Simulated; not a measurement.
# EuFe2P2 (I4/mmm): a series of runs

Runs on EuFe2P2. Level: PBEsol. Tasks: single point.

All numbers are computed with an electronic-structure code; they aren't measurements. Logs are shortened: lines on timing, memory, paths and dates and some standing lists are left out, and cuts for length are marked.

### 1 The structure

It takes space group I4/mmm (No. 139, tetragonal). Conventional cell: a = 3.776 Å, b = 3.776 Å, c = 10.802 Å, α = 90.00°, β = 90.00°, γ = 90.00°. Around Eu (site symmetry 4/mmm) lie 8 P at 3.13 Å and 8 Fe at 3.30 Å. Fe (site symmetry -4m2) has 4 P at 2.17 Å as nearest neighbours. Around P (site symmetry 4mm) lie 4 Fe at 2.17 Å.

The cell is a database's computed one.

### 2 Single point, PBEsol, collinear spin, random start

input.yaml reads:

```yaml
crystal:
  lattice:
    - [-1.8879861626, 1.8879861626, 5.4011464988]
    - [1.8879861626, -1.8879861626, 5.4011464988]
    - [1.8879861626, 1.8879861626, -5.4011464988]
  atoms:
    - { symbol: Eu, position: [0.0, 0.0, 0.0], spin: 8.04 }
    - { symbol: Fe, position: [0.25, 0.75, 0.5], spin: 2.12 }
    - { symbol: Fe, position: [0.75, 0.25, 0.5], spin: -0.79 }
    - { symbol: P, position: [0.34930883, 0.34930883, 0.0] }
    - { symbol: P, position: [0.65069117, 0.65069117, 0.0] }
hamiltonian:
  xc: pbesol
  pseudopotentials: { kind: paw }
magnetization:
  spin_polarized: true
kpoints:
  mp_grid: { grid: [10, 10, 10] }
scf:
  occupations: { method: fermi_dirac, width: 0.05 }
output:
  forces: true
  stress: true
  eigenvalues: true
```

Potentials or basis: built-in PAW.

Launch:

```bash
$ dft run input.yaml --threads 2 --pin off --max-ram 5632MiB --backend cpu --events-out ev --progress --plain --runs-dir out
```

Output:

```text
Warning: where an SCF of this run starts from atoms to list the orders of its open shells, Eu (site 0, from 0) starts with 6.32 μB on its 4f shell and 0.68 μB on its 5d shell, in the place of the 8.04 μB that the deck gives it: its open shells can hold no more by Hund's first rule. To start from spheres of the given moment, type scf.initial_density.shell_occupations: []
Warning: RAYON_NUM_THREADS=2 ignored (pool sized by the plan → 2); use --threads N
basis.fft_grid_basis auto: the FFT boxes are laid along the combinations [[1, 0, 1], [0, 1, 1], [0, 0, 1]] of the cell's own vectors, 3.776, 3.776 and 6.025 Å long. The dense box has 27×27×45 points. Along the cell's own vectors, as sized, it would have 45×45×45, 2.78 times as many. Of the 8 symmetry operations that the crystal satisfies within crystal.symmetry.tolerance (time reversal apart; of a slab, those that keep its plane) the dense box along the cell's own vectors carries 8, and the one as laid loses 6 of those. basis.fft_grid_basis: typed keeps the cell's own vectors: state it where this run's energies or levels are differenced outside the engine with another run's, or held beside a run that keeps those vectors.
Engine: dft, aarch64-unknown-linux-gnu
Pseudopotentials: kind: paw
Pseudopotential: Eu, paw, valence charge 17, recommended cutoff 420 eV (normal), Eu.paw
Pseudopotential: Fe, paw, valence charge 16, recommended cutoff 420 eV (normal), Fe.paw
Pseudopotential: P, paw, valence charge 5, recommended cutoff 420 eV (normal), P.paw
Functional definition: PBEsol
  exchange = pbesol_x
  correlation = pbesol_c
Crystal: 5 atoms, lattice volume = 77.009 Å³
Basis set: ecut = 420 eV, 1487 PW (Γ), FFT grids on a1+a3, a2+a3, a3, exchange–correlation on 54×54×90 points (8 copies of the dense FFT grid, shifted against one another)
Bands: 42, of which v1, the nominal top of the filled ones, is band 30 counted from 1 (29 counted from 0)
Symmetry: 8 space group operations
Space group: I-4m2 (ITA 119), of the structure as read, at distance tolerance 4.3e-5 Å
Magnetic group: BNS 119.315 (UNI 975), of the structure as read, at distance tolerance 4.3e-5 Å
k-points: 102 of 1000 (time reversal used)
Non-local potential: Eu, projectors of the file, l = 0: 3, l = 1: 2, l = 2: 2, l = 3: 3
Non-local potential: Fe, projectors of the file, l = 0: 3, l = 1: 2, l = 2: 3, l = 3: 1
Non-local potential: P, projectors of the file, l = 0: 2, l = 1: 2, l = 2: 2
PAW form: soft (Blöchl's): semilocal exchange-correlation on the pseudo side does not see the compensation charge
PAW frozen core: Eu, regenerated for the run's functional, and the local potential with it (the file was generated under x = pbe(κ = 0.804, μ = 0.2195149727645171), c = pbe(β = 0.06672455060314922))
PAW frozen core: Fe, regenerated for the run's functional, and the local potential with it (the file was generated under x = pbe(κ = 0.804, μ = 0.2195149727645171), c = pbe(β = 0.06672455060314922))
PAW frozen core: P, regenerated for the run's functional, and the local potential with it (the file was generated under x = pbe(κ = 0.804, μ = 0.2195149727645171), c = pbe(β = 0.06672455060314922))
PAW one-centre angular grid: Eu, 590 points (default); XC on 64 Gauss nodes
PAW one-centre angular grid: Fe, 590 points (default); XC on 64 Gauss nodes
PAW one-centre angular grid: P, 110 points (default); XC on 64 Gauss nodes
Initial density: superposition of atomic densities (chi_scale 0.1, normalization cell)
Starting moments: Σ|m| = 10.95 μB on 3 of 5 sites
Initial wavefunctions: pseudopotential atomic-orbital guess
Functional: x = pbesol(κ = 0.804, μ = 0.12345679012345678), c = pbesol(β = 0.046)
SCF iter   1: F=—  HF=-19045.476001 eV  |F-HF|=—  |Δ(HF+E_count)|=         —  Δρ=9.57e-2 (↑9.57e-2 ↓6.34e-2)  dr2=3.84e0  dr2_m=3.36e0  M=6.738 μB ∫|m|=7.770 μB  β_m=0.30  ethr=3.10e-3  ⟨swp⟩=6.9  Hψ=35391  notcnv=0
Mixer restart at iter 1: flushing history
preconditioner: auto → Kerker (q_TF=auto, 2.610 Å⁻¹)  [metal: Δε(μ)=0.002 eV  Ē_g=9.298 eV  σ=0.050 eV  W_gap=0.01  n_scr=24 (ndim 8)  ℏωp=27.1 eV  f_vac=0.000  D(μ)=5.72/eV (n_scr^D=62)]
spin=Collinear: Kerker preconditioning applied to the charge; magnetization (m = ρ↑ − ρ↓) channel mixes plain (no charge-response kernel on spin).
SCF iter   2: F=—  HF=-19044.121061 eV  |F-HF|=—  |Δ(HF+E_count)|=    1.35e0  Δρ=5.30e-2 (↑5.24e-2 ↓5.30e-2)  dr2=1.83e0  dr2_m=1.77e0  M=6.670 μB ∫|m|=7.675 μB  β_m=0.47  ethr=3.10e-3  ⟨swp⟩=2.3  Hψ=15224  notcnv=0  defer=450
SCF iter   3: F=—  HF=-19046.087971 eV  |F-HF|=—  |Δ(HF+E_count)|=    1.97e0  Δρ=4.01e-2 (↑3.45e-2 ↓4.01e-2)  dr2=1.95e0  dr2_m=8.54e-1  M=6.640 μB ∫|m|=7.380 μB  β_m=0.47  ethr=3.10e-3  ⟨swp⟩=2.1  Hψ=11063  notcnv=0  defer=447
SCF iter   4: F=—  HF=-19047.331088 eV  |F-HF|=—  |Δ(HF+E_count)|=    1.24e0  Δρ=1.55e-2 (↑1.39e-2 ↓1.55e-2)  dr2=7.05e-1  dr2_m=1.17e-1  M=6.658 μB ∫|m|=7.040 μB  β_m=0.71  ethr=3.10e-3  ⟨swp⟩=2.8  Hψ=14423  notcnv=0  defer=481
SCF iter   5: F=—  HF=-19047.210583 eV  |F-HF|=—  |Δ(HF+E_count)|=   1.21e-1  Δρ=9.69e-3 (↑9.69e-3 ↓7.23e-3)  dr2=1.63e-1  dr2_m=3.80e-3  M=6.737 μB ∫|m|=6.993 μB  β_m=0.86  ethr=1.19e-3  ⟨swp⟩=3.0  Hψ=15468  notcnv=0  defer=481
SCF iter   6: F=—  HF=-19047.318242 eV  |F-HF|=—  |Δ(HF+E_count)|=   1.08e-1  Δρ=4.89e-3 (↑4.89e-3 ↓4.72e-3)  dr2=6.63e-2  dr2_m=4.95e-4  M=6.764 μB ∫|m|=7.047 μB  β_m=0.80  ethr=2.77e-4  ⟨swp⟩=3.4  Hψ=16827  notcnv=0  defer=464
SCF iter   7: F=—  HF=-19047.324456 eV  |F-HF|=—  |Δ(HF+E_count)|=   6.21e-3  Δρ=3.45e-3 (↑3.45e-3 ↓1.73e-3)  dr2=2.13e-2  dr2_m=8.36e-4  M=6.771 μB ∫|m|=7.059 μB  β_m=0.82  ethr=1.12e-4  ⟨swp⟩=2.7  Hψ=15285  notcnv=0  defer=469
SCF iter   8: F=—  HF=-19047.327900 eV  |F-HF|=—  |Δ(HF+E_count)|=   3.44e-3  Δρ=1.42e-3 (↑1.42e-3 ↓8.78e-4)  dr2=3.30e-3  dr2_m=4.40e-4  M=6.777 μB ∫|m|=7.066 μB  β_m=0.91  ethr=3.61e-5  ⟨swp⟩=2.3  Hψ=14855  notcnv=0  defer=462
SCF iter   9: F=—  HF=-19047.329149 eV  |F-HF|=—  |Δ(HF+E_count)|=   1.25e-3  Δρ=1.78e-3 (↑1.78e-3 ↓1.07e-3)  dr2=3.51e-3  dr2_m=3.89e-4  M=6.779 μB ∫|m|=7.070 μB  β_m=0.68  ethr=5.59e-6  ⟨swp⟩=2.5  Hψ=15463  notcnv=0  defer=460
SCF iter  10: F=—  HF=-19047.328704 eV  |F-HF|=—  |Δ(HF+E_count)|=   4.44e-4  Δρ=4.89e-4 (↑4.35e-4 ↓4.89e-4)  dr2=5.50e-4  dr2_m=4.02e-6  M=6.780 μB ∫|m|=7.071 μB  β_m=0.84  ethr=5.59e-6  ⟨swp⟩=2.0  Hψ=15346  notcnv=0  defer=460
SCF iter  11: F=—  HF=-19047.328707 eV  |F-HF|=—  |Δ(HF+E_count)|=   2.16e-6  Δρ=3.22e-4 (↑3.22e-4 ↓1.29e-4)  dr2=1.14e-4  dr2_m=1.38e-5  M=6.778 μB ∫|m|=7.068 μB  β_m=0.85  ethr=9.33e-7  ⟨swp⟩=2.2  Hψ=12261  notcnv=0  defer=460
SCF iter  12: F=—  HF=-19047.328763 eV  |F-HF|=—  |Δ(HF+E_count)|=   5.68e-5  Δρ=8.73e-5 (↑8.73e-5 ↓4.68e-5)  dr2=9.14e-6  dr2_m=1.09e-6  M=6.778 μB ∫|m|=7.067 μB  β_m=0.93  ethr=1.93e-7  ⟨swp⟩=2.0  Hψ=13441  notcnv=0  defer=460
SCF iter  13: F=—  HF=-19047.331505 eV  |F-HF|=—  |Δ(HF+E_count)|=   2.74e-3  Δρ=2.94e-5 (↑2.94e-5 ↓1.52e-5)  dr2=8.58e-7  dr2_m=1.90e-7  M=6.777 μB ∫|m|=7.067 μB  β_m=0.96  ethr=1.55e-8  ⟨swp⟩=2.0  Hψ=13004  notcnv=0  defer=460
SCF iter  14: F=—  HF=-19047.331506 eV  |F-HF|=—  |Δ(HF+E_count)|=   4.43e-7  Δρ=1.03e-5 (↑1.03e-5 ↓1.01e-5)  dr2=2.35e-7  dr2_m=1.99e-8  M=6.777 μB ∫|m|=7.067 μB  β_m=0.93  ethr=1.45e-9  ⟨swp⟩=2.1  Hψ=12977  notcnv=0  defer=460
SCF iter  15: F=—  HF=-19047.331506 eV  |F-HF|=—  |Δ(HF+E_count)|=   2.26e-9  Δρ=4.83e-6 (↑4.83e-6 ↓3.35e-6)  dr2=4.23e-8  dr2_m=4.34e-10  M=6.778 μB ∫|m|=7.067 μB  β_m=0.97  ethr=3.98e-10  ⟨swp⟩=2.0  Hψ=13003  notcnv=0  defer=460
SCF iter  16: F=—  HF=-19047.331506 eV  |F-HF|=—  |Δ(HF+E_count)|=   7.42e-9  Δρ=6.53e-6 (↑6.53e-6 ↓5.91e-6)  dr2=1.35e-7  dr2_m=2.90e-10  M=6.778 μB ∫|m|=7.067 μB  β_m=0.98  ethr=7.17e-11  ⟨swp⟩=2.1  Hψ=10198  notcnv=0  defer=460
SCF iter  17: F=-19047.331506 eV  HF=-19047.331506 eV  |F-HF|=5.68e-10  |Δ(HF+E_count)|=   5.47e-9  Δρ=7.51e-7 (↑7.51e-7 ↓4.45e-7)  dr2=6.80e-10  dr2_m=8.17e-11  M=6.778 μB ∫|m|=7.067 μB  ethr=7.17e-11  ⟨swp⟩=10.4  Hψ=33753  notcnv=0
SCF 1 converged in 17 iterations: F = -19047.331506 eV  dr2 = 6.80e-10
SCF converged after 17 iterations
Magnetization: 6.7775 μB (32.8888 up, 26.1112 down)
Absolute magnetization: 7.0669 μB (∫|ρ↑−ρ↓|, with the PAW one-centre terms)
Spin contamination: 0.1808 ħ² per cell (⟨S²⟩ above its minimum at these occupations)
Per-site moments (μB) at R_I (Å): [(6.666195500304087, 1.2899284229582406), (-0.04241967425999647, 0.8957342636502313), (-0.042423770522692084, 0.8957342636502313), (-0.019896098592502392, 0.8957342636502316), (-0.01989609859250223, 0.8957342636502313)]
Free energy (F): -19047.331506 eV
Harris-Foulkes:  -19047.331506 eV  (|F-HF|=5.68e-10)
Internal energy: -19047.303329 eV  (E = F + TS)
E sigma→0 (E₀):  -19047.317417 eV
Entropy (-TS):   -0.028177 eV (-5.635 meV/atom)
Fermi energy:    14.660519 eV
--- Per-component energies (eV) ---
  E_band       = -421.878570
  E_kinetic    = 1223.056952
  E_local      = -7796.022058  (includes V_loc(G=0)·N_el)
  E_nonlocal   = 962.067356
  E_hartree    = 3325.866250
  E_xc         = -543.224735
  E_vxc        = -641.122931  (∫ρ·V_xc dr)
  E_paw        = -10056.529449  (= ΣΔE_a)
  E_vpaw       = -821.590191  (= ΣTr[D̂ρ^β])
  E_aug_tail   = 0.001791  (compensation charges beyond the density's cutoff)
  E_ewald      = -6163.556862
  E_core_change = 1.037427  (= ΣΔE_core)
  E_smearing   = -0.028177  (= −TS)
  E_closure    = -0.000000  (closes the sum)
  Σ components = -19047.331506   (vs F -19047.331506, Δ=0.00e0)
--- Forces (eV/Å), atoms counted from 1 ---
  atom   1  Eu    -0.00000000     0.00000000     0.00000000
  atom   2  Fe    -0.00000000     0.00000000     0.00000000
  atom   3  Fe     0.00000000     0.00000000     0.00000000
  atom   4  P      0.00000000     0.00000000     0.36270928
  atom   5  P     -0.00000000     0.00000000    -0.36270928
  max |Σ_I F_I| component: 7.94e-23 eV/Å
--- Stress (GPa, compression-positive) ---
       -3.256506       0.000000       0.000000
        0.000000      -3.256506       0.000000
        0.000000       0.000000      -4.164159
  P = ⅓ Tr σ = -3.5591 GPa (-35.591 kbar)
--- Band table (eV; the first three rows and the last of 204) ---
  k-point 0 ↑: bands = ["-71.7897", "-71.7634", "-38.1767", "-38.1767", "-38.0495", "-38.0495", "-37.8656", "-37.8358", "-26.5157", "-5.2792", "-5.1493", "-5.1493", "1.7163", "4.2700", "8.4802", "10.4098", "10.5930", "10.5930", "11.2295", "11.2295", "11.5337", "13.4191", "13.7509", "14.0966", "14.1753", "14.1753", "14.2428", "14.2449", "14.3466", "14.3466", "14.3915", "14.3915", "14.5108", "14.5475", "15.2569", "17.6489", "17.6489", "18.1412", "19.0426", "19.1567", "19.3337", "19.7336"]
  k-point 1 ↑: bands = ["-71.7885", "-71.7647", "-38.1784", "-38.1634", "-38.0634", "-38.0482", "-37.8641", "-37.8372", "-26.5122", "-5.2671", "-5.1925", "-5.1803", "1.9078", "4.2438", "8.6905", "10.2734", "10.4964", "10.6374", "10.8121", "11.2987", "11.6609", "13.4334", "13.7276", "13.9897", "14.1259", "14.1834", "14.2134", "14.2268", "14.2512", "14.3354", "14.3527", "14.3701", "14.4924", "14.5854", "15.3500", "16.6005", "17.8686", "18.4402", "18.6178", "19.3505", "19.4340", "19.8500"]
  k-point 2 ↑: bands = ["-71.7852", "-71.7680", "-38.1829", "-38.1285", "-38.0999", "-38.0450", "-37.8603", "-37.8408", "-26.5032", "-5.2915", "-5.2603", "-5.2368", "2.4147", "4.2012", "9.0024", "9.8685", "9.9274", "10.7620", "10.7655", "11.3598", "11.8710", "13.3470", "13.5612", "13.7527", "13.7574", "14.0163", "14.1938", "14.2325", "14.2598", "14.3176", "14.3208", "14.3848", "14.4718", "14.7062", "15.4809", "15.7158", "17.9385", "18.4223", "18.5702", "18.6844", "19.6645", "19.6983"]
  k-point 101 ↓: bands = ["-71.8387", "-71.8125", "-38.2029", "-38.2029", "-38.0759", "-38.0759", "-37.9572", "-37.9275", "-23.5355", "-3.2091", "-2.8955", "-2.8955", "2.4602", "3.4758", "8.9495", "10.4703", "10.4703", "10.6093", "11.3486", "11.3486", "11.5263", "13.0314", "14.2726", "14.3611", "14.6884", "14.6884", "15.2296", "15.5573", "16.3329", "17.7375", "17.7375", "18.0926", "18.5520", "18.5520", "18.7800", "18.8159", "19.0381", "19.0381", "19.0418", "19.8463", "20.5240", "20.5240"]
```

Run time: 67 s. Hardware: 2 threads of Arm Neoverse V2, shared host; peak memory 0.71 GiB.

What came out:

| Quantity | Value |
| --- | --- |
| Free energy | -19047.3315 eV |
| Pressure | -3.6 GPa |
| Largest force | 0.363 eV/Å |
| Band gap on the k mesh | none (metal or under the smearing width) |
| Net moment | 6.78 μB per cell |
| Absolute moment | 7.07 μB per cell |
| Site moments | Eu +6.67; Fe -0.04; P -0.02 μB |

Forces on the atoms (eV/Å):
```
Eu   0.000  0.000  0.000
Fe   0.000  0.000  0.000
Fe   0.000  0.000  0.000
P    0.000  0.000  0.363
P    0.000  0.000 -0.363
```

Caveat: spin-orbit coupling is left out, which moves the levels of the heavy elements; without U or exact exchange the f levels are misplaced, which can close gaps and shift moments and volumes; the PAW data sets come from PBE, with cores solved anew for the run's functional, which leaves a small shift of forces and pressure. The state reached can hang on the start; a lower one may exist.

(Continued in part 2 of 2.)
